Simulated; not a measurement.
Crystal: TiNi.

```xyz
2
Lattice="2.9881 0.0000 0.0000 0.0000 2.9881 0.0000 0.0000 0.0000 2.9881" Properties=species:S:1:pos:R:3 pbc="T T T"
Ni    0.0000    0.0000    0.0000
Ti    1.4940    1.4940    1.4940
```

The cell comes from a database or a generator and needn't be the stable form of this composition.

* Program: an electronic-structure code
* Task: relaxation of cell and atoms
* Functional: revPBE
* Dispersion: D3(BJ)
* Potentials or basis: built-in PAW
* Cutoff: 420 eV (not typed: the program's choice for these potentials)
* k mesh: 9 × 9 × 9
* Occupations: fermi-dirac, width 0.05 eV
* Spin: collinear spin, ferromagnetic start
* Starting moments: [1.0, 1.0] μB

At the start: volume 13.34 Å³/atom.

Q: Where does the relaxation end?

A: It ends after 4 steps and the volume is 12.84 Å³/atom (-3.8 %); space group Pm-3m (No. 221, to 0.05 Å); moment 0.00 μB per cell.

Step by step:
```csv
step,energy change (eV),largest force (eV/Å),volume (Å³)
1,0.0000,0.0000,26.68
2,-0.0205,0.0000,25.72
3,-0.0206,0.0000,25.67
4,-0.0202,0.0000,25.67
```

Final structure:
```yaml
crystal:
  lattice:
    - [2.94995, 0.00000, 0.00000]
    - [0.00000, 2.94995, 0.00000]
    - [0.00000, 0.00000, 2.94995]
  atoms:
    - { symbol: Ni, position: [0.00000, 0.00000, 0.00000] }
    - { symbol: Ti, position: [0.50000, 0.50000, 0.50000] }
```

Caveat: the plane-wave basis is chosen anew once the cell has moved, so the energies of steps on either side of that aren't comparable; the PAW data sets come from PBE, with cores solved anew for the run's functional, which leaves a small shift of forces and pressure; the starting moments weren't kept.

Run time: the revPBE+D3(BJ) cell relaxation behind this (2 atoms in its input) needed 3.9 s of wall time on 2 threads of Intel Xeon 6975P-C (Granite Rapids), with a peak memory of 0.36 GiB. Command: `dft run input.yaml --threads 2 --pin off --max-ram 5632MiB --backend cpu --events-out ev --progress --plain --runs-dir out`. The host was shared with other jobs. The program was a development build.
